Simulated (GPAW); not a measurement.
# AlP (F-43m) in GPAW: dielectric tensor with PBE

Aim: the dielectric tensor of AlP with PBE.

Everything below comes from runs of GPAW 26.7.0. Logs are shortened: lines on timing, memory, paths and dates and some standing lists are left out, and cuts for length are marked. The log counts tension as positive stress, the text compression.

**Experimental background.**

From a printed reference work, textbook, for a bulk crystal of AlP: high-frequency dielectric constant 7.56.

The results are compared with them further down.

## (1) The structure

Symmetry: F-43m, No. 216, cubic system. The conventional cell has a = 5.451 Å, b = 5.451 Å, c = 5.451 Å, α = 90.00°, β = 90.00°, γ = 90.00°. P (site symmetry -43m) has 4 Al at 2.36 Å as nearest neighbours. Al (site symmetry -43m) is surrounded by 4 P at 2.36 Å.

## (2) Dielectric tensor, PBE

File run.py:

```python
import numpy as np
from ase import Atoms
from ase.dft.bandgap import bandgap
from ase.io import write
from gpaw import GPAW, PW
from gpaw.response.df import DielectricFunction

atoms = Atoms(['P', 'Al'],
              cell=[[0.0, 2.7255, 2.7255],
                    [2.7255, 0.0, 2.7255],
                    [2.7255, 2.7255, 0.0]],
              scaled_positions=[[0.75, 0.75, 0.75],
                                [0.0, 0.0, 0.0]],
              pbc=True)

calc = GPAW(mode=PW(450),
            xc='PBE',
            kpts={'size': (7, 7, 7), 'gamma': True},
            occupations={'name': 'fermi-dirac', 'width': 0.001},
            nbands=11,
            convergence={'density': 1e-06},
            maxiter=150,
            txt='gpaw.txt')
atoms.calc = calc
energy = atoms.get_potential_energy()
calc.write('gs.gpw')
write('result.traj', atoms)
print(f'Energy: {energy:.6f} eV')
print('Fermi level:', round(calc.get_fermi_level(), 4), 'eV')
print(f'Gap: {bandgap(calc)[0]:.4f} eV, direct: {bandgap(calc, direct=True)[0]:.4f} eV')

for size in [(15, 15, 15), (21, 21, 21)]:
    name = 'x'.join(str(n) for n in size)
    dense = calc.fixed_density(kpts={'size': size, 'gamma': True},
                               nbands=30, convergence={'bands': 24, 'eigenstates': 1e-7},
                               update_fermi_level=True, txt=f'dense-{name}.txt')
    dense.write(f'{name}.gpw', mode='all')
    df = DielectricFunction(f'{name}.gpw', frequencies=np.array([0.0]), hilbert=False, eta=0.001,
                            ecut=80, nbands=24, intraband=False, txt=f'df-{name}.txt')
    for xc in ['RPA', 'ALDA_X', 'Bootstrap']:
        for direction in ['x', 'y', 'z', [0, 1, 1], [1, 0, 1], [1, 1, 0]]:
            e0, e = df.get_macroscopic_dielectric_constant(xc=xc, direction=direction)
            print(f'{name} {xc} {direction}: {e0:.4f} without, {e:.4f} with local fields')
```

Potentials or basis: GPAW PAW data sets (gpaw-data 1.2.1), pw.

Started as:

```
OMP_NUM_THREADS=1 python run.py
```

gpaw.txt:

```text
__  _  _
 | _ |_)|_||  |
 |__||  | ||/\| - 26.7.0

Input parameters:
  mode=PW(ecut=450.00000000000006),
  convergence={'density': 1e-06},
  kpts=MonkhorstPack(size=(7, 7, 7), gamma=True),
  maxiter=150,
  nbands=11,
  occupations=Occupations(name='fermi-dirac', width=0.001),
  xc=XC(name='PBE')

Diagonalizing LCAO Hamiltonian
Converting LCAO to pw mode

                    P

       Al

Atoms  # Å, Bohr magnetons
|   | symbol |        x |        y |        z |    initial magnetic moments |
|---|--------|----------|----------|----------|-----------------------------|
| 0 |      P | 4.088250 | 4.088250 | 4.088250 | ( 0.0000,  0.0000,  0.0000) |
| 1 |     Al | 0.000000 | 0.000000 | 0.000000 | ( 0.0000,  0.0000,  0.0000) |

Unit cell  # Å
| periodic |        x |        y |        z |  lengths |    angles |
|----------|----------|----------|----------|----------|-----------|
|      yes | 0.000000 | 2.725500 | 2.725500 | 3.854439 | 60.000000 |
|      yes | 2.725500 | 0.000000 | 2.725500 | 3.854439 | 60.000000 |
|      yes | 2.725500 | 2.725500 | 0.000000 | 3.854439 | 60.000000 |

Number of symmetries: 24
Symmetry operations  # r_c * U_cc + t_c -> r_c
|    | kind |            matrix            |
|----|------|------------------------------|
|  0 |  E   |  1, 0, 0,  0, 1, 0,  0, 0, 1 |
|  1 |  σ   |  1, 0, 0,  0, 0, 1,  0, 1, 0 |
|  2 |  σ   |  1, 0,-1,  0, 1,-1,  0, 0,-1 |
|  3 |  C3  |  1, 0,-1,  0, 0,-1,  0, 1,-1 |
|  4 |  C3  |  1,-1, 0,  0,-1, 1,  0,-1, 0 |
|  5 |  σ   |  1,-1, 0,  0,-1, 0,  0,-1, 1 |
|  6 |  σ   |  0, 1, 0,  1, 0, 0,  0, 0, 1 |
|  7 |  C3  |  0, 1, 0,  0, 0, 1,  1, 0, 0 |
|  8 |  C2  |  0, 1,-1,  1, 0,-1,  0, 0,-1 |
|  9 |  S4  |  0, 1,-1,  0, 0,-1,  1, 0,-1 |
| 10 |  C3  |  0, 0, 1,  1, 0, 0,  0, 1, 0 |
| 11 |  σ   |  0, 0, 1,  0, 1, 0,  1, 0, 0 |
| 12 |  S4  |  0, 0,-1,  1, 0,-1,  0, 1,-1 |
| 13 |  C3  |  0, 0,-1,  0, 1,-1,  1, 0,-1 |
| 14 |  S4  |  0,-1, 1,  1,-1, 0,  0,-1, 0 |
| 15 |  C2  |  0,-1, 1,  0,-1, 0,  1,-1, 0 |
| 16 |  C3  |  0,-1, 0,  1,-1, 0,  0,-1, 1 |
| 17 |  S4  |  0,-1, 0,  0,-1, 1,  1,-1, 0 |
| 18 |  S4  | -1, 1, 0, -1, 0, 1, -1, 0, 0 |
| 19 |  C3  | -1, 1, 0, -1, 0, 0, -1, 0, 1 |
| 20 |  C3  | -1, 0, 1, -1, 1, 0, -1, 0, 0 |
| 21 |  S4  | -1, 0, 1, -1, 0, 0, -1, 1, 0 |
| 22 |  σ   | -1, 0, 0, -1, 1, 0, -1, 0, 1 |
| 23 |  C2  | -1, 0, 0, -1, 0, 1, -1, 1, 0 |

BZ-sampling:
  Number of BZ points: 343
  Number of IBZ points: 20

  Monkhorst-Pack size: [7, 7, 7]
  Monkhorst-Pack shift: [0, 0, 0]

K-points  # in reciprocal-cell coordinates
|     |                                coordinates |     weight |
|-----|--------------------------------------------|------------|
|   0 | (  0.00000000,   0.00000000,   0.00000000) | 0.00291545 |
|   1 | (  0.14285714,   0.14285714,   0.00000000) | 0.01749271 |
|   2 | (  0.14285714,   0.14285714,   0.14285714) | 0.02332362 |
|   3 | (  0.28571429,   0.14285714,   0.14285714) | 0.03498542 |
|   4 | (  0.28571429,   0.28571429,   0.00000000) | 0.01749271 |
|   5 | (  0.28571429,   0.28571429,   0.14285714) | 0.06997085 |
|   6 | (  0.28571429,   0.28571429,   0.28571429) | 0.02332362 |
|   7 | (  0.42857143,  -0.28571429,  -0.28571429) | 0.03498542 |
|   8 | (  0.42857143,   0.28571429,  -0.42857143) | 0.13994169 |
|   9 | (  0.42857143,   0.28571429,  -0.28571429) | 0.06997085 |
| ... |                                            |            |
|  19 | (  0.42857143,   0.42857143,   0.42857143) | 0.02332362 |

Plane wave coefficients: 893
Cutoff: 450.00000000000006 eV

Spin-components: 1 (collinear spins)
Bands:           11
Projectors:      10
Spin-degeneracy: 2
Datatype:        complex128

Parallelization:
  kpt:    1
  domain: 1
  band:   1

Density:
  Valence electrons: 8.0
  Components: 1
  Grid points: [20 20 20]
  Charge: 0.0  # |e|

Potential:
  Grid points: [20 20 20]

species:
  P:
    name:    Phosphorus
    Z:       15.0
    valence: 5
    core:    10
    charge:  0.0  # [|e|]
    compensation charges:
      type: gauss
      rc: 0.30  # [Å]
      lmax: 2
    cutoffs:
      filter: 1.69  # [Å]
      core: 1.81  # [Å]
    projectors
    | kind |    occ | energy [eV] | rcut [Å] |
    |------|--------|-------------|----------|
    |   3s |  2.000 |     -13.968 |    0.953 |
    |   3p |  3.000 |      -5.506 |    0.953 |
    |    s |        |      13.244 |    0.953 |
    |    p |        |      21.705 |    0.953 |
    |    d |        |       0.000 |    0.953 |

    Using partial waves for P as LCAO basis

  Al:
    name:    Aluminium
    Z:       13.0
    valence: 3
    core:    10
    charge:  0.0  # [|e|]
    compensation charges:
      type: gauss
      rc: 0.34  # [Å]
      lmax: 2
    cutoffs:
      filter: 1.91  # [Å]
      core: 2.36  # [Å]
    projectors
    | kind |    occ | energy [eV] | rcut [Å] |
    |------|--------|-------------|----------|
    |   3s |  2.000 |      -7.753 |    1.085 |
    |   3p |  1.000 |      -2.712 |    1.085 |
    |    s |        |      19.459 |    1.085 |
    |    p |        |      24.499 |    1.085 |
    |    d |        |       0.000 |    1.085 |

    Using partial waves for Al as LCAO basis

Reference energy: -15906.336924  # eV

eigensolver:
  PPCG
  Converge bands: occupied
  niter=2

density mixing:
  MSR1-Mixer
  Pratt-step length: 0.05
  Maximum mixing coefficient: 0.75
  Old densities: 10
  SVD Regularization: 0.005
  Good broyden scale: 1.0
  Trust region scale: 1.0
  Backstep threshold: 4.0
  History deletion threshold: 6.0
  Fourier metric: weight=20.0, sigma=0.015

occupation numbers:
  Fermi-Dirac:
    width: 0.0010  # eV

poisson solver:
  ecut: 3600.0000000000005  # eV

xc functional:
  name: PBE with 2 nearest neighbor stencil

convergence criteria:
- Maximum integral of absolute [dens]ity change: 1e-06 electrons / valence electron
- Maximum [total energy] change in last 3 cyles: 0.0005 eV / valence electron
- Maximum integral of absolute [eigenst]ate change: 4e-08 eV^2 / valence electron
maximum number of iterations: 150

SCF iterations
|iter     | |      energy | eigst |  dens |
|---------|-|-------------|-------|-------|
|iter:   1| |  -10.565365 | -0.23 |       |
|iter:   2| |  -10.518973 | -2.33 | -0.78 |
|iter:   3| |  -10.320684 | -1.76 | -0.81 |
|iter:   4| |  -10.322544 | -3.27 | -1.48 |
|iter:   5| |  -10.322904c| -4.37 | -2.04 |
|iter:   6| |  -10.322941c| -5.85 | -2.76 |
|iter:   7| |  -10.322942c| -7.44c| -3.69 |
|iter:   8| |  -10.322942c| -8.64c| -4.20 |
|iter:   9| |  -10.322942c| -9.11c| -5.17 |
|iter:  10| |  -10.322942c| -9.58c| -5.69 |
|iter:  11| |  -10.322942c|-10.55c| -6.78c|

Converged in 11 steps
Energy contributions relative to reference atoms: (reference = -15906.336924)

Energy contributions:
  Kinetic:          15.297566
  Coulomb:         -13.376265
  Zero:             -0.021803
  External:          0.000000
  Xc:              -12.222441
  Entropy:          -0.000000
  Spinorbit:         0.000000
  ----------------------------
  Free energy:     -10.322942
  Extrapolated:    -10.322942

dipole moment: (-6.402241, -6.402241, -6.402241)  # |e|*Ang

Fermi level: 5.592
Eigenvalues  # (at kpt = [0.000, 0.000, 0.000])
| band index |      eig [eV] | occ [0-2] |
|------------|---------------|-----------|
|          0 |        -7.238 |     2.000 |
|          1 |         4.298 |     2.000 |
|          2 |         4.298 |     2.000 |
|          3 |         4.298 |     2.000 |
|          4 |         7.641 |     0.000 |
|          5 |         8.862 |     0.000 |
|          6 |         8.862 |     0.000 |
|          7 |         8.862 |     0.000 |
|          8 |        13.110 |     0.000 |
|          9 |        13.110 |     0.000 |
|         10 |        14.650 |     0.000 |

Gap: 1.696 eV
Transition (v -> c):
  (s=0, k=0, n=3, [0.00, 0.00, 0.00]) -> (s=0, k=16, n=4, [0.43, 0.43, 0.00])
Direct/indirect transitions are different
Direct gap: 3.343 eV
Transition at: (s=0, k=0, n=3, [0.00, 0.00, 0.00])
# Writing to gs.gpw (mode='')
```

df-15x15x15.txt:

```text
FrequencyGridDescriptor(from 0.000 to 0.000 eV, 1 points)
FrequencyGridDescriptor(from 0.000 to 0.000 eV, 1 points)

Calculating chi0 body with:
    Ground state adapter containing:
    Number of spins: 1
    Number of kpoints: 3375
    Number of irreducible kpoints: 120
    Number of completely occupied states: 4
    Number of partially occupied states: 4
[... 381 lines left out ...]
2 alpha = (-0.01594541005516843+4.296932833435749e-20j)
Self consistent fxc finished in 2 iterations !
Calculating Bootstrap kernel
0 alpha = (-0.017540166851245886+2.0557322747501105e-19j)
1 alpha = (-0.01576274929933652-7.020677255630394e-19j)
2 alpha = (-0.01594541005516843-6.665136352961891e-19j)
Self consistent fxc finished in 2 iterations !
Calculating Bootstrap kernel
0 alpha = (-0.017540166851245886+3.79365838770416e-19j)
1 alpha = (-0.015762749299336548-6.173674627515564e-19j)
2 alpha = (-0.01594541005516843-3.1452776264455436e-19j)
Self consistent fxc finished in 2 iterations !
```

It took 8.2 min on 1 thread of Intel Xeon at 2.50GHz (Skylake/Cascade Lake), shared host; peak memory 0.78 GiB.

Results:

| Quantity | Value |
| --- | --- |
| Free energy | -10.3229 eV |
| Band gap on the k mesh | 1.70 eV, indirect (least direct gap 3.34 eV) |
| Electronic dielectric tensor (diagonal) | 7.46 |

Electronic dielectric tensor:
```
7.46 0.00 0.00
0.00 7.46 0.00
0.00 0.00 7.46
```

Caveat: the long-wavelength limit can be off by a per cent or two; an odd mesh through Γ misses points on the zone boundary, where band edges often lie.

## (3) How close it comes

Step 2. The gap isn't set beside the deposited one, since this odd mesh misses points on the zone boundary. Against the measured high-frequency dielectric constant of AlP, 7.56 (a printed reference work, textbook), the calculated 7.46 is off by -1.4 %.
